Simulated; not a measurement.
# MgTe (P6_3mc): notebook

One crystal, MgTe, is run at these levels: PBE; tasks: single point.

Program: an electronic-structure code. These are calculated values, not measurements. Logs are shortened: lines on timing, memory, paths and dates and some standing lists are left out, and cuts for length are marked.

**1. Starting point**

It takes space group P6_3mc (No. 186, hexagonal). The conventional cell has a = 4.520 Å, b = 4.520 Å, c = 7.330 Å, α = 90.00°, β = 90.00°, γ = 120.00°. Around Te (site symmetry 3m) lie 4 Mg at 2.74 to 2.82 Å. Mg (site symmetry 3m) has 4 Te at 2.74 to 2.82 Å as nearest neighbours.

**2. Single point, PBE, 30.48 Å³/atom (volume scaled by 0.94)**

Input file input.yaml:

```yaml
crystal:
  lattice:
    - [4.4277292114, 0.0, 0.0]
    - [-2.2138646057, 3.8345259781, 0.0]
    - [0.0, 0.0, 7.1803661769]
  atoms:
    - { symbol: Te, position: [0.6666666667, 0.3333333333, 0.885] }
    - { symbol: Te, position: [0.3333333333, 0.6666666667, 0.385] }
    - { symbol: Mg, position: [0.6666666667, 0.3333333333, 0.5] }
    - { symbol: Mg, position: [0.3333333333, 0.6666666667, 0.0] }
kpoints:
  mp_grid: { grid: [7, 7, 4] }
scf:
  occupations: { method: fermi_dirac, width: 0.05 }
hamiltonian:
  xc: pbe
  pseudopotentials: { kind: all_electron, lapw: { basis_error: 0.001 } }
output:
  forces: true
  stress: true
  eigenvalues: true
```

Potentials or basis: all-electron LAPW, scalar-relativistic.

The run is started by

```console
> dft run input.yaml --threads 2 --pin off --max-ram 6144MiB --backend cpu --events-out ev --progress --plain --runs-dir out
```

The program printed:

```text
Warning: RAYON_NUM_THREADS=2 ignored (pool sized by the plan → 2); use --threads N
LAPW: plane waves up to 7.637 Å⁻¹, error target 1.0e-3 eV per atom; small_component_spin mean_spin; Mg in spheres of 1.226 Å, 10 of its electrons in bands, Dirac shells []; Te in spheres of 1.460 Å, 24 of its electrons in bands, Dirac shells [] (how accurate: hamiltonian.pseudopotentials.lapw.basis_error, Limitations)
Engine: dft, x86_64-unknown-linux-gnu
Pseudopotentials: kind: all_electron
Pseudopotential: Te, LAPW, valence charge 24, lapw/all_electron/scalar/gaussian/Te, Koelling and Harmon's equation, gaussian nucleus
Pseudopotential: Mg, LAPW, valence charge 10, lapw/all_electron/scalar/gaussian/Mg, Koelling and Harmon's equation, gaussian nucleus
Functional definition: PBE
  parameter kappa = 0.804
  parameter beta = 0.06672455060314922
  exchange = pbe_x(kappa = kappa, mu = beta*pi^2/3)
  correlation = pbe_c(beta = beta)
Crystal: 4 atoms, lattice volume = 121.910 Å³
Basis set: ecut = 222.22224834350868 eV, 941 PW (Γ), exchange–correlation at level 2
Bands: 41, of which v1, the nominal top of the filled ones, is band 34 counted from 1 (33 counted from 0)
Symmetry: 12 space group operations
Space group: P63mc (ITA 186), of the structure as read, at distance tolerance 5.0e-5 Å
k-points: 24 of 196 (time reversal used)
Non-local potential: Te, projectors of the file, none
Non-local potential: Mg, projectors of the file, none
Initial density: superposition of atomic densities (chi_scale 0.1, normalization cell, long waves kept (reshape's long-wave potential 0.00 eV rms))
Initial wavefunctions: plane waves of lowest kinetic energy (no species holds an atomic orbital)
Functional: x = pbe(κ = 0.804, μ = 0.2195149727645171), c = pbe(β = 0.06672455060314922)
iter 1 solved again at ethr=1.89e-3 eV; its pass at ethr=1.00e-1 eV (dr2=1.28e0 eV) is discarded
SCF iter   1: F=—  HF=-380675.093999 eV  |F-HF|=—  |Δ(HF+E_count)|=         —  Δρ=2.30e-2  dr2=1.28e0  ethr=1.89e-3  ⟨swp⟩=2.0  Hψ=6487  notcnv=0
preconditioner: auto → Resta (q_TF=auto, 2.475 Å⁻¹)  ε∞=3.0  [insulator: Δε(μ)=3.079 eV  Ē_g=9.536 eV  σ=0.050 eV  W_gap=1.00  n_scr=34 (ndim 8)  ℏωp=13.5 eV  f_vac=0.073  D(μ)=0.00/eV (n_scr^D=0)  ε∞_Penn≈3.0]
SCF iter   2: F=—  HF=-380674.815423 eV  |F-HF|=—  |Δ(HF+E_count)|=   2.79e-1  Δρ=1.29e-2  dr2=3.97e-1  ethr=1.89e-3  ⟨swp⟩=2.1  Hψ=3002  notcnv=0
iter 3 solved again at ethr=4.25e-5 eV; its pass at ethr=5.83e-4 eV (dr2=2.89e-2 eV) is discarded
SCF iter   3: F=—  HF=-380674.766490 eV  |F-HF|=—  |Δ(HF+E_count)|=   4.89e-2  Δρ=3.36e-3  dr2=2.89e-2  ethr=4.25e-5  ⟨swp⟩=2.0  Hψ=5015  notcnv=0
SCF iter   4: F=—  HF=-380674.774836 eV  |F-HF|=—  |Δ(HF+E_count)|=         —  Δρ=6.67e-4  dr2=6.61e-4  ethr=4.25e-5  ⟨swp⟩=2.0  Hψ=2961  notcnv=0
the basis was enlarged: its passes take 251.7 KiB over the memory plan, 2 of 2 planned eigensolver slots
SCF iter   5: F=—  HF=-380674.773433 eV  |F-HF|=—  |Δ(HF+E_count)|=   1.40e-3  Δρ=2.80e-4  dr2=1.72e-4  ethr=9.71e-7  ⟨swp⟩=3.0  Hψ=2975  notcnv=0
SCF iter   6: F=—  HF=-380674.773772 eV  |F-HF|=—  |Δ(HF+E_count)|=   3.39e-4  Δρ=9.80e-5  dr2=2.26e-5  ethr=2.53e-7  ⟨swp⟩=3.0  Hψ=3018  notcnv=0
SCF iter   7: F=—  HF=-380674.773831 eV  |F-HF|=—  |Δ(HF+E_count)|=   5.86e-5  Δρ=2.63e-5  dr2=1.59e-6  ethr=3.32e-8  ⟨swp⟩=3.0  Hψ=3024  notcnv=0
SCF iter   8: F=—  HF=-380674.773835 eV  |F-HF|=—  |Δ(HF+E_count)|=   4.56e-6  Δρ=7.79e-6  dr2=1.02e-7  ethr=2.34e-9  ⟨swp⟩=3.0  Hψ=3024  notcnv=0
SCF iter   9: F=-380674.773836 eV  HF=-380674.773836 eV  |F-HF|=1.12e-8  |Δ(HF+E_count)|=   3.12e-7  Δρ=2.06e-6  dr2=7.33e-9  ethr=1.50e-10  ⟨swp⟩=3.0  Hψ=3023  notcnv=0
SCF 1 converged in 9 iterations: F = -380674.773836 eV  dr2 = 7.33e-9
SCF converged after 9 iterations
Free energy (F): -380674.773836 eV
Harris-Foulkes:  -380674.773836 eV  (|F-HF|=1.12e-8)
Internal energy: -380674.773836 eV  (E = F + TS)
E sigma→0 (E₀):  -380674.773836 eV
Fermi energy:    7.919042 eV
--- Per-component energies (eV) ---
  E_band       = -3054.109008
  E_kinetic    = 401442.582464
  E_xc         = -10481.553271
  E_electrostatic = -771635.803028  (all electrons and nuclei)
  E_smearing   = -0.000000  (= −TS)
  E_closure    = 0.000000  (closes the sum)
  E_atoms      = -380662.250435  (free atoms, spherical and without spin; not in F)
  Σ components = -380674.773836   (vs F -380674.773836, Δ=0.00e0)
  Basis errors (estimates in eV, not in F): energy 4.6e-4 per atom: plane waves 4.2e-4 (2.4e-4 summed), levels above the bands 2.7e-44, relativity 1.1e-8, radial functions 4.7e-5, core shells 1.1e-9; eigenvalues (radial functions only) 1.3e-6; not estimated: angular momenta, meshes, grids; target (lapw.basis_error) 1.0e-3; muffin-tin radii Mg 1.226 Å, Te 1.460 Å
--- Forces (eV/Å), atoms counted from 1 ---
  atom   1  Te    -0.00000000    -0.00000000    -0.27028549
  atom   2  Te     0.00000000     0.00000000    -0.27028549
  atom   3  Mg     0.00000000     0.00000000     0.27025255
  atom   4  Mg    -0.00000000    -0.00000000     0.27025255
  max |Σ_I F_I| component: 6.59e-5 eV/Å
--- Stress (GPa, compression-positive) ---
        6.079704       0.000000       0.000000
       -0.000000       6.079704      -0.000000
        0.000000      -0.000000       4.177237
  P = ⅓ Tr σ = 5.4455 GPa (54.455 kbar)
--- Band table (eV; the first three rows and the last of 24) ---
  k-point 0: bands = ["-151.3839", "-151.3839", "-101.4258", "-101.4258", "-101.4258", "-101.4258", "-101.4224", "-101.4224", "-68.5623", "-68.5623", "-35.3232", "-35.3229", "-35.3190", "-35.3190", "-35.3190", "-35.3190", "-28.7816", "-28.7816", "-28.7816", "-28.7816", "-28.7759", "-28.7755", "-28.7676", "-28.7676", "-28.7669", "-28.7669", "-4.2212", "-3.4665", "2.8214", "5.7838", "5.7838", "6.3265", "6.3265", "6.4821", "9.3345", "9.5307", "11.7570", "11.7570", "12.2067", "12.7743", "12.7743"]
  k-point 1: bands = ["-151.3839", "-151.3839", "-101.4258", "-101.4258", "-101.4258", "-101.4258", "-101.4224", "-101.4224", "-68.5623", "-68.5623", "-35.3231", "-35.3230", "-35.3190", "-35.3190", "-35.3190", "-35.3190", "-28.7816", "-28.7816", "-28.7816", "-28.7816", "-28.7758", "-28.7755", "-28.7675", "-28.7675", "-28.7670", "-28.7670", "-4.1280", "-3.5990", "3.2150", "5.6103", "5.8560", "5.8560", "6.2388", "6.2388", "9.7057", "10.0413", "11.7772", "11.7772", "11.9899", "12.4589", "12.4589"]
  k-point 2: bands = ["-151.3839", "-151.3839", "-101.4258", "-101.4258", "-101.4258", "-101.4258", "-101.4224", "-101.4224", "-68.5623", "-68.5623", "-35.3231", "-35.3231", "-35.3190", "-35.3190", "-35.3190", "-35.3190", "-28.7816", "-28.7816", "-28.7816", "-28.7816", "-28.7757", "-28.7757", "-28.7673", "-28.7673", "-28.7673", "-28.7673", "-3.8825", "-3.8825", "4.2532", "4.2532", "6.0397", "6.0397", "6.0397", "6.0397", "10.1328", "10.1328", "11.9992", "11.9992", "11.9992", "11.9992", "12.7781"]
  k-point 23: bands = ["-151.3839", "-151.3839", "-101.4258", "-101.4258", "-101.4258", "-101.4258", "-101.4224", "-101.4224", "-68.5623", "-68.5623", "-35.3230", "-35.3230", "-35.3191", "-35.3191", "-35.3190", "-35.3190", "-28.7820", "-28.7820", "-28.7814", "-28.7814", "-28.7750", "-28.7750", "-28.7673", "-28.7673", "-28.7672", "-28.7672", "-3.3022", "-3.3022", "3.0964", "3.0964", "4.2818", "4.2818", "5.7013", "5.7013", "10.3835", "10.3835", "11.7113", "11.7113", "12.9889", "12.9889", "13.4828"]
```

Run time: 38 s. Hardware: 2 threads of Intel Xeon at 2.50GHz (Skylake/Cascade Lake), shared host; peak memory 0.42 GiB.

What came out:

```
Free energy            : -380674.7738 eV
Pressure               : 5.4 GPa
Largest force          : 0.270 eV/Å
Band gap on the k mesh : 2.85 eV, direct
```

Caveat: spin-orbit coupling is left out, which moves the levels of the heavy elements; an odd mesh through Γ misses points on the zone boundary, where band edges often lie.

**3. Single point, PBE, 31.13 Å³/atom (volume scaled by 0.96)**

Edit input.yaml of step 2 so:

```diff
@@ -2,5 +2,5 @@
   lattice:
-    - [4.4277292114, 0.0, 0.0]
-    - [-2.2138646057, 3.8345259781, 0.0]
-    - [0.0, 0.0, 7.1803661769]
+    - [4.4589114304, 0.0, 0.0]
+    - [-2.2294557152, 3.8615305719, 0.0]
+    - [0.0, 0.0, 7.2309338019]
   atoms:
```

Potentials or basis: all-electron LAPW, scalar-relativistic.

The run is started by

```console
> dft run input.yaml --threads 2 --pin off --max-ram 6144MiB --backend cpu --events-out ev --progress --plain --runs-dir out
```

It took 40 s on 2 threads of Intel Xeon at 2.50GHz (Skylake/Cascade Lake), shared host; peak memory 0.42 GiB.

Results (log left out):

* Free energy: -380674.8528 eV
* Pressure: 4.3 GPa
* Largest force: 0.257 eV/Å
* Band gap on the k mesh: 2.75 eV, direct

Caveat: spin-orbit coupling is left out, which moves the levels of the heavy elements; an odd mesh through Γ misses points on the zone boundary, where band edges often lie.

**4. Single point, PBE, 31.77 Å³/atom (volume scaled by 0.98)**

Edit input.yaml of step 3 so:

```diff
@@ -2,5 +2,5 @@
   lattice:
-    - [4.4589114304, 0.0, 0.0]
-    - [-2.2294557152, 3.8615305719, 0.0]
-    - [0.0, 0.0, 7.2309338019]
+    - [4.4896635155, 0.0, 0.0]
+    - [-2.2448317577, 3.8881626588, 0.0]
+    - [0.0, 0.0, 7.2808038868]
   atoms:
```

The run is started by

```console
> dft run input.yaml --threads 2 --pin off --max-ram 6144MiB --backend cpu --events-out ev --progress --plain --runs-dir out
```

Run time: 42 s. Hardware: 2 threads of Intel Xeon at 2.50GHz (Skylake/Cascade Lake), shared host; peak memory 0.42 GiB.

The run converged. Its results:

* Free energy: -380674.9145 eV
* Pressure: 3.3 GPa
* Largest force: 0.245 eV/Å
* Band gap on the k mesh: 2.65 eV, direct

Caveat: spin-orbit coupling is left out, which moves the levels of the heavy elements; an odd mesh through Γ misses points on the zone boundary, where band edges often lie.

**5. Single point, PBE, 32.42 Å³/atom**

Edit input.yaml of step 4 so:

```diff
@@ -2,5 +2,5 @@
   lattice:
-    - [4.4896635155, 0.0, 0.0]
-    - [-2.2448317577, 3.8881626588, 0.0]
-    - [0.0, 0.0, 7.2808038868]
+    - [4.52, 0.0, 0.0]
+    - [-2.26, 3.9144348251, 0.0]
+    - [0.0, 0.0, 7.33]
   atoms:
```

The run is started by

```console
> dft run input.yaml --threads 2 --pin off --max-ram 6144MiB --backend cpu --events-out ev --progress --plain --runs-dir out
```

Run time: 41 s. Hardware: 2 threads of Intel Xeon at 2.50GHz (Skylake/Cascade Lake), shared host; peak memory 0.41 GiB.

The run converged. Its results:

| Item | Value |
| --- | --- |
| Free energy | -380674.9608 eV |
| Pressure | 2.4 GPa |
| Largest force | 0.234 eV/Å |
| Band gap on the k mesh | 2.56 eV, direct |

Caveat: spin-orbit coupling is left out, which moves the levels of the heavy elements.

**6. Single point, PBE, 33.07 Å³/atom (volume scaled by 1.02)**

Edit input.yaml of step 5 so:

```diff
@@ -2,5 +2,5 @@
   lattice:
-    - [4.52, 0.0, 0.0]
-    - [-2.26, 3.9144348251, 0.0]
-    - [0.0, 0.0, 7.33]
+    - [4.5499346472, 0.0, 0.0]
+    - [-2.2749673236, 3.94035899, 0.0]
+    - [0.0, 0.0, 7.3785444611]
   atoms:
```

Potentials or basis: all-electron LAPW, scalar-relativistic.

The run is started by

```console
> dft run input.yaml --threads 2 --pin off --max-ram 6144MiB --backend cpu --events-out ev --progress --plain --runs-dir out
```

It took 40 s on 2 threads of Intel Xeon at 2.50GHz (Skylake/Cascade Lake), shared host; peak memory 0.42 GiB.

Results (log left out):

```yaml
Free_energy: -380674.9929 eV
Pressure: 1.6 GPa
Largest_force: 0.223 eV/Å
Band_gap_on_the_k_mesh: 2.47 eV, direct
```

Caveat: spin-orbit coupling is left out, which moves the levels of the heavy elements.

**7. Single point, PBE, 33.72 Å³/atom (volume scaled by 1.04)**

Edit input.yaml of step 6 so:

```diff
@@ -2,5 +2,5 @@
   lattice:
-    - [4.5499346472, 0.0, 0.0]
-    - [-2.2749673236, 3.94035899, 0.0]
-    - [0.0, 0.0, 7.3785444611]
+    - [4.5794805053, 0.0, 0.0]
+    - [-2.2897402526, 3.9659464537, 0.0]
+    - [0.0, 0.0, 7.42645843]
   atoms:
```

The run is started by

```console
> dft run input.yaml --threads 2 --pin off --max-ram 6144MiB --backend cpu --events-out ev --progress --plain --runs-dir out
```

It took 39 s on 2 threads of Intel Xeon at 2.50GHz (Skylake/Cascade Lake), shared host; peak memory 0.41 GiB.

The run converged. Its results:

* Free energy: -380675.0123 eV
* Pressure: 0.8 GPa
* Largest force: 0.212 eV/Å
* Band gap on the k mesh: 2.38 eV, direct

Caveat: spin-orbit coupling is left out, which moves the levels of the heavy elements.

**8. Single point, PBE, 34.37 Å³/atom (volume scaled by 1.06)**

Edit input.yaml of step 7 so:

```diff
@@ -2,5 +2,5 @@
   lattice:
-    - [4.5794805053, 0.0, 0.0]
-    - [-2.2897402526, 3.9659464537, 0.0]
-    - [0.0, 0.0, 7.42645843]
+    - [4.6086499573, 0.0, 0.0]
+    - [-2.3043249787, 3.9912079402, 0.0]
+    - [0.0, 0.0, 7.4737619884]
   atoms:
```

The run is started by

```console
> dft run input.yaml --threads 2 --pin off --max-ram 6144MiB --backend cpu --events-out ev --progress --plain --runs-dir out
```

Wall time 38 s (2 threads of Intel Xeon at 2.50GHz (Skylake/Cascade Lake), shared host); peak memory 0.41 GiB.

The run converged. Its results:

* Free energy: -380675.0201 eV
* Pressure: 0.1 GPa
* Largest force: 0.202 eV/Å
* Band gap on the k mesh: 2.29 eV, direct

Caveat: spin-orbit coupling is left out, which moves the levels of the heavy elements.

**9. For comparison**

An earlier run on the cell as given: functional PBE; potentials or basis all-electron LAPW, scalar-relativistic; cutoff 210 eV (chosen from the basis error); basis error allowed 0.001 eV/atom; k mesh 7 × 7 × 4; occupations fermi-dirac, width 0.05 eV; no spin polarisation.

* Pressure: 2.4 GPa
* Largest force: 0.234 eV/Å
* Band gap on the k mesh: 2.56 eV, direct
* Loewdin charges: Te -1.18; Mg +1.33 e
